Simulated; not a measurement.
# SnTe (Fm-3m): settings compared, part 2 of 2

**4. Single point, SVWN5, 29.40 Å³/atom (volume scaled by 0.94)**

File input.yaml:

```yaml
crystal:
  lattice:
    - [0.0, 3.0865288906, 3.0865288906]
    - [3.0865288906, 0.0, 3.0865288906]
    - [3.0865288906, 3.0865288906, 0.0]
  atoms:
    - { symbol: Te, position: [0.5, 0.5, 0.5] }
    - { symbol: Sn, position: [0.0, 0.0, 0.0] }
hamiltonian:
  xc: { exchange: slater, correlation: vwn5 }
  pseudopotentials: { kind: paw }
kpoints:
  mp_grid: { grid: [7, 7, 7] }
scf:
  occupations: { method: fermi_dirac, width: 0.05 }
output:
  forces: true
  stress: true
  eigenvalues: true
```

Potentials or basis: built-in PAW.

Launch:

```console
$ dft run input.yaml --threads 2 --pin off --max-ram 5120MiB --backend cpu --events-out ev --progress --plain --runs-dir out
```

Output:

```text
Warning: RAYON_NUM_THREADS=2 ignored (pool sized by the plan → 2); use --threads N
Engine: dft, aarch64-unknown-linux-gnu
Pseudopotentials: kind: paw
Pseudopotential: Te, paw, valence charge 16, recommended cutoff 420 eV (normal), Te.paw
Pseudopotential: Sn, paw, valence charge 14, recommended cutoff 420 eV (normal), Sn.paw
Functional definition: unnamed
  exchange = slater_x
  correlation = vwn5_c
Crystal: 2 atoms, lattice volume = 58.809 Å³
Basis set: ecut = 420 eV, 1139 PW (Γ)
Bands: 19, of which v1, the nominal top of the filled ones, is band 15 counted from 1 (14 counted from 0)
Symmetry: 48 space group operations
Space group: Fm-3m (ITA 225), of the structure as read, at distance tolerance 3.9e-5 Å
k-points: 20 of 343
Non-local potential: Te, projectors of the file, l = 0: 2, l = 1: 2, l = 2: 2, l = 3: 2
Non-local potential: Sn, projectors of the file, l = 0: 2, l = 1: 2, l = 2: 2, l = 3: 2
PAW form: soft (Blöchl's): semilocal exchange-correlation on the pseudo side does not see the compensation charge
PAW frozen core: Te, regenerated for the run's functional, and the local potential with it (the file was generated under x = pbe(κ = 0.804, μ = 0.2195149727645171), c = pbe(β = 0.06672455060314922))
PAW frozen core: Sn, regenerated for the run's functional, and the local potential with it (the file was generated under x = pbe(κ = 0.804, μ = 0.2195149727645171), c = pbe(β = 0.06672455060314922))
PAW one-centre angular grid: Te, 590 points (default); XC on 64 Gauss nodes
PAW one-centre angular grid: Sn, 590 points (default); XC on 64 Gauss nodes
Initial density: superposition of atomic densities (neutral atoms: chi_scale 0, normalization atom), corrected by the library's trained network
Initial wavefunctions: pseudopotential atomic-orbital guess
Functional: x = slater, c = vwn5
SCF iter   1: F=—  HF=-12708.418837 eV  |F-HF|=—  |Δ(HF+E_count)|=         —  Δρ=5.56e-3  dr2=7.52e-3  ethr=1.77e-3  ⟨swp⟩=6.1  Hψ=1997  notcnv=0
preconditioner: auto → none  [insulator: Δε(μ)=0.640 eV  Ē_g=16.987 eV  σ=0.050 eV  W_gap=1.00  n_scr=14 (ndim 8)  ℏωp=21.7 eV  f_vac=0.004  D(μ)=0.01/eV (n_scr^D=0)  ε∞_Penn≈2.6]
SCF iter   2: F=—  HF=-12708.413914 eV  |F-HF|=—  |Δ(HF+E_count)|=   4.92e-3  Δρ=2.23e-3  dr2=1.19e-3  ethr=2.51e-5  ⟨swp⟩=2.0  Hψ=802  notcnv=0
SCF iter   3: F=—  HF=-12708.413515 eV  |F-HF|=—  |Δ(HF+E_count)|=   3.99e-4  Δρ=3.03e-4  dr2=4.07e-5  ethr=3.98e-6  ⟨swp⟩=3.0  Hψ=677  notcnv=0
SCF iter   4: F=—  HF=-12708.413499 eV  |F-HF|=—  |Δ(HF+E_count)|=   1.62e-5  Δρ=7.93e-5  dr2=3.00e-6  ethr=1.36e-7  ⟨swp⟩=2.0  Hψ=680  notcnv=0
SCF iter   5: F=—  HF=-12708.413499 eV  |F-HF|=—  |Δ(HF+E_count)|=   3.22e-7  Δρ=1.33e-5  dr2=1.46e-7  ethr=9.99e-9  ⟨swp⟩=1.0  Hψ=380  notcnv=0
SCF iter   6: F=-12708.413499 eV  HF=-12708.413499 eV  |F-HF|=8.73e-10  |Δ(HF+E_count)|=   1.11e-8  Δρ=1.91e-6  dr2=1.25e-9  ethr=3.33e-10  ⟨swp⟩=6.0  Hψ=1594  notcnv=0
SCF 1 converged in 6 iterations: F = -12708.413499 eV  dr2 = 1.25e-9
SCF converged after 6 iterations
Free energy (F): -12708.413499 eV
Harris-Foulkes:  -12708.413499 eV  (|F-HF|=8.73e-10)
Internal energy: -12708.413400 eV  (E = F + TS)
E sigma→0 (E₀):  -12708.413449 eV
Entropy (-TS):   -0.000099 eV (-0.049 meV/atom)
Fermi energy:    10.343108 eV
--- Per-component energies (eV) ---
  E_band       = -337.046717
  E_kinetic    = 370.156267
  E_local      = -2069.346098  (includes V_loc(G=0)·N_el)
  E_nonlocal   = -332.977482
  E_hartree    = 1316.930838
  E_xc         = -504.817382
  E_vxc        = -205.509756  (∫ρ·V_xc dr)
  E_paw        = -8503.007645  (= ΣΔE_a)
  E_vpaw       = -733.232529  (= ΣTr[D̂ρ^β])
  E_aug_tail   = -0.000180  (compensation charges beyond the density's cutoff)
  E_ewald      = -2986.455707
  E_core_change = 1.103989  (= ΣΔE_core)
  E_smearing   = -0.000099  (= −TS)
  E_closure    = -0.000000  (closes the sum)
  Σ components = -12708.413499   (vs F -12708.413499, Δ=0.00e0)
--- Forces (eV/Å), atoms counted from 1 ---
  atom   1  Te     0.00000000     0.00000000     0.00000000
  atom   2  Sn    -0.00000000     0.00000000    -0.00000000
  max |Σ_I F_I| component: 2.87e-29 eV/Å
--- Stress (GPa, compression-positive) ---
        1.467496       0.000000       0.000000
       -0.000000       1.467496      -0.000000
        0.000000       0.000000       1.467496
  P = ⅓ Tr σ = 1.4675 GPa (14.675 kbar)
--- Band table (eV; the first three rows and the last of 20) ---
  k-point 0: bands = ["-26.8281", "-26.8281", "-26.8210", "-26.8210", "-26.8210", "-11.5127", "-11.5127", "-11.5005", "-11.5005", "-11.5005", "-3.0138", "5.7110", "8.0181", "8.0181", "8.0181", "13.7305", "13.7305", "13.7305", "15.0402"]
  k-point 1: bands = ["-26.8280", "-26.8280", "-26.8209", "-26.8208", "-26.8208", "-11.5141", "-11.5141", "-11.5002", "-11.4991", "-11.4991", "-2.8273", "4.6711", "8.0507", "8.0507", "8.7431", "12.8431", "12.8431", "12.8937", "14.9492"]
  k-point 2: bands = ["-26.8279", "-26.8279", "-26.8207", "-26.8204", "-26.8204", "-11.5176", "-11.5176", "-11.4995", "-11.4954", "-11.4954", "-2.3114", "3.0290", "8.1726", "8.1726", "9.5330", "11.5450", "11.5450", "11.6710", "15.6828"]
  k-point 19: bands = ["-26.8283", "-26.8275", "-26.8205", "-26.8201", "-26.8193", "-11.5307", "-11.5143", "-11.4980", "-11.4941", "-11.4870", "-1.1648", "2.5100", "4.9775", "5.7604", "9.0337", "11.4992", "14.4860", "15.4631", "15.7045"]
```

Run time: 0.81 s. Hardware: 2 threads of Arm Neoverse V2, shared host; peak memory 0.31 GiB.

Results:

| Item | Value |
| --- | --- |
| Free energy | -12708.4135 eV |
| Pressure | 1.5 GPa |

Caveat: this odd mesh misses L, where the gap lies, so gap, dielectric constants and Born charges aren't listed; the PAW data sets come from PBE, with cores solved anew for the run's functional, which leaves a small shift of forces and pressure.

**5. Single point, SVWN5, 30.03 Å³/atom (volume scaled by 0.96)**

Changes to input.yaml since step 4:

```diff
@@ -2,5 +2,5 @@
   lattice:
-    - [0.0, 3.0865288906, 3.0865288906]
-    - [3.0865288906, 0.0, 3.0865288906]
-    - [3.0865288906, 3.0865288906, 0.0]
+    - [0.0, 3.1082657258, 3.1082657258]
+    - [3.1082657258, 0.0, 3.1082657258]
+    - [3.1082657258, 3.1082657258, 0.0]
   atoms:
```

Launch:

```console
$ dft run input.yaml --threads 2 --pin off --max-ram 5120MiB --backend cpu --events-out ev --progress --plain --runs-dir out
```

It took 0.84 s on 2 threads of Arm Neoverse V2, shared host; peak memory 0.31 GiB.

The run converged. Its results:

```yaml
Free_energy: -12708.4204 eV
Pressure: 0.3 GPa
```

Caveat: this odd mesh misses L, where the gap lies, so gap, dielectric constants and Born charges aren't listed; the PAW data sets come from PBE, with cores solved anew for the run's functional, which leaves a small shift of forces and pressure.

**6. Single point, SVWN5, 30.66 Å³/atom (volume scaled by 0.98)**

Changes to input.yaml since step 5:

```diff
@@ -2,5 +2,5 @@
   lattice:
-    - [0.0, 3.1082657258, 3.1082657258]
-    - [3.1082657258, 0.0, 3.1082657258]
-    - [3.1082657258, 3.1082657258, 0.0]
+    - [0.0, 3.1297027185, 3.1297027185]
+    - [3.1297027185, 0.0, 3.1297027185]
+    - [3.1297027185, 3.1297027185, 0.0]
   atoms:
@@ -19 +19,5 @@
   eigenvalues: true
+  write_density: true
+  write_potential: true
+  elf: true
+  volumetric_format: npy
```

Potentials or basis: built-in PAW.

Launch:

```console
$ dft run input.yaml --threads 2 --pin off --max-ram 5120MiB --backend cpu --events-out ev --progress --plain --runs-dir out
```

It took 1.2 s on 2 threads of Arm Neoverse V2, shared host; peak memory 0.32 GiB.

The run converged. Its results:

```
Free energy : -12708.4189 eV
Pressure    : -0.7 GPa
```

Caveat: this odd mesh misses L, where the gap lies, so gap, dielectric constants and Born charges aren't listed; the PAW data sets come from PBE, with cores solved anew for the run's functional, which leaves a small shift of forces and pressure.

**7. Single point, SVWN5, 31.28 Å³/atom**

Changes to input.yaml since step 6:

```diff
@@ -2,5 +2,5 @@
   lattice:
-    - [0.0, 3.1297027185, 3.1297027185]
-    - [3.1297027185, 0.0, 3.1297027185]
-    - [3.1297027185, 3.1297027185, 0.0]
+    - [0.0, 3.15085, 3.15085]
+    - [3.15085, 0.0, 3.15085]
+    - [3.15085, 3.15085, 0.0]
   atoms:
```

Launch:

```console
$ dft run input.yaml --threads 2 --pin off --max-ram 5120MiB --backend cpu --events-out ev --progress --plain --runs-dir out
```

Wall time 1.3 s (2 threads of Arm Neoverse V2, shared host); peak memory 0.32 GiB.

Results (log left out):

* Free energy: -12708.4098 eV
* Pressure: -1.6 GPa

Caveat: this odd mesh misses L, where the gap lies, so gap, dielectric constants and Born charges aren't listed; the PAW data sets come from PBE, with cores solved anew for the run's functional, which leaves a small shift of forces and pressure.

**8. Single point, SVWN5, 31.91 Å³/atom (volume scaled by 1.02)**

Changes to input.yaml since step 7:

```diff
@@ -2,5 +2,5 @@
   lattice:
-    - [0.0, 3.15085, 3.15085]
-    - [3.15085, 0.0, 3.15085]
-    - [3.15085, 3.15085, 0.0]
+    - [0.0, 3.1717171644, 3.1717171644]
+    - [3.1717171644, 0.0, 3.1717171644]
+    - [3.1717171644, 3.1717171644, 0.0]
   atoms:
@@ -19,5 +19 @@
   eigenvalues: true
-  write_density: true
-  write_potential: true
-  elf: true
-  volumetric_format: npy
```

Launch:

```console
$ dft run input.yaml --threads 2 --pin off --max-ram 5120MiB --backend cpu --events-out ev --progress --plain --runs-dir out
```

Wall time 0.97 s (2 threads of Arm Neoverse V2, shared host); peak memory 0.31 GiB.

Results (log left out):

| Quantity | Value |
| --- | --- |
| Free energy | -12708.3941 eV |
| Pressure | -2.4 GPa |

Caveat: this odd mesh misses L, where the gap lies, so gap, dielectric constants and Born charges aren't listed; the PAW data sets come from PBE, with cores solved anew for the run's functional, which leaves a small shift of forces and pressure.

**9. Single point, SVWN5, 32.53 Å³/atom (volume scaled by 1.04)**

Changes to input.yaml since step 8:

```diff
@@ -2,5 +2,5 @@
   lattice:
-    - [0.0, 3.1717171644, 3.1717171644]
-    - [3.1717171644, 0.0, 3.1717171644]
-    - [3.1717171644, 3.1717171644, 0.0]
+    - [0.0, 3.1923133075, 3.1923133075]
+    - [3.1923133075, 0.0, 3.1923133075]
+    - [3.1923133075, 3.1923133075, 0.0]
   atoms:
```

Potentials or basis: built-in PAW.

Launch:

```console
$ dft run input.yaml --threads 2 --pin off --max-ram 5120MiB --backend cpu --events-out ev --progress --plain --runs-dir out
```

Run time: 0.95 s. Hardware: 2 threads of Arm Neoverse V2, shared host; peak memory 0.31 GiB.

It converged, with:

```
Free energy : -12708.3723 eV
Pressure    : -3.1 GPa
```

Caveat: this odd mesh misses L, where the gap lies, so gap, dielectric constants and Born charges aren't listed; the PAW data sets come from PBE, with cores solved anew for the run's functional, which leaves a small shift of forces and pressure.

**10. Single point, SVWN5, 33.16 Å³/atom (volume scaled by 1.06)**

Changes to input.yaml since step 9:

```diff
@@ -2,5 +2,5 @@
   lattice:
-    - [0.0, 3.1923133075, 3.1923133075]
-    - [3.1923133075, 0.0, 3.1923133075]
-    - [3.1923133075, 3.1923133075, 0.0]
+    - [0.0, 3.2126470615, 3.2126470615]
+    - [3.2126470615, 0.0, 3.2126470615]
+    - [3.2126470615, 3.2126470615, 0.0]
   atoms:
```

Launch:

```console
$ dft run input.yaml --threads 2 --pin off --max-ram 5120MiB --backend cpu --events-out ev --progress --plain --runs-dir out
```

Wall time 0.92 s (2 threads of Arm Neoverse V2, shared host); peak memory 0.32 GiB.

The run converged. Its results:

```
Free energy : -12708.3452 eV
Pressure    : -3.8 GPa
```

Caveat: this odd mesh misses L, where the gap lies, so gap, dielectric constants and Born charges aren't listed; the PAW data sets come from PBE, with cores solved anew for the run's functional, which leaves a small shift of forces and pressure.

**11. Equation of state, SVWN5**

This step only gathers the single runs of the series.

Results:

```
Equilibrium volume                      : 30.22 Å³/atom
Bulk modulus                            : 50 GPa
Pressure derivative of the bulk modulus : 4.4
```

Energy against volume, from the lowest point:
```
volume (Å³/atom)  energy (meV/atom)
          29.404               3.45
          30.030               0.00
          30.656               0.75
          31.281               5.28
          31.907              13.16
          32.532              24.04
          33.158              37.62
```

Caveat: this odd mesh misses L, where the gap lies, so gap, dielectric constants and Born charges aren't listed. Spin-orbit coupling is left out, which matters for the levels of Te.

**12. Summary**

| task | level | spin | cutoff (eV) | points for each segment of the path | pressure (GPa) |
| --- | --- | --- | --- | --- | --- |
| band structure | r2SCAN | off | 500 | 14 | 1.5 |
| band structure | r2SCAN | SOC, no magnetisation | 500 | 14 | 1.5 |
| equation of state | SVWN5 | off | 420 | - | - |

Alike in all rows: potentials or basis built-in PAW; cell as given; k mesh 7 × 7 × 7; smearing fermi-dirac 0.05 eV.

Caveats: the PAW data sets come from PBE, with cores solved anew for the run's functional, which leaves a small shift of forces and pressure (some runs); spin-orbit coupling is left out, which moves the levels of the heavy elements (some runs).

Absolute energies hang on the potentials; compare differences alone.

**13. Comparison with measurements**

Step 2. Against the measured gap of SnTe, 0.18 eV (direct; 300 K; a printed reference work, textbook), the calculated 0.03 eV is off by -0.15 eV. Spin-orbit coupling on Sn, Te is left out. The value is that of r2SCAN, without temperature or zero-point motion.

Step 3. A measured gap of SnTe is 0.18 eV (direct; 300 K; a printed reference work, textbook); the calculated 0.18 eV misses it by 0.00 eV. The value is that of r2SCAN, without temperature or zero-point motion.
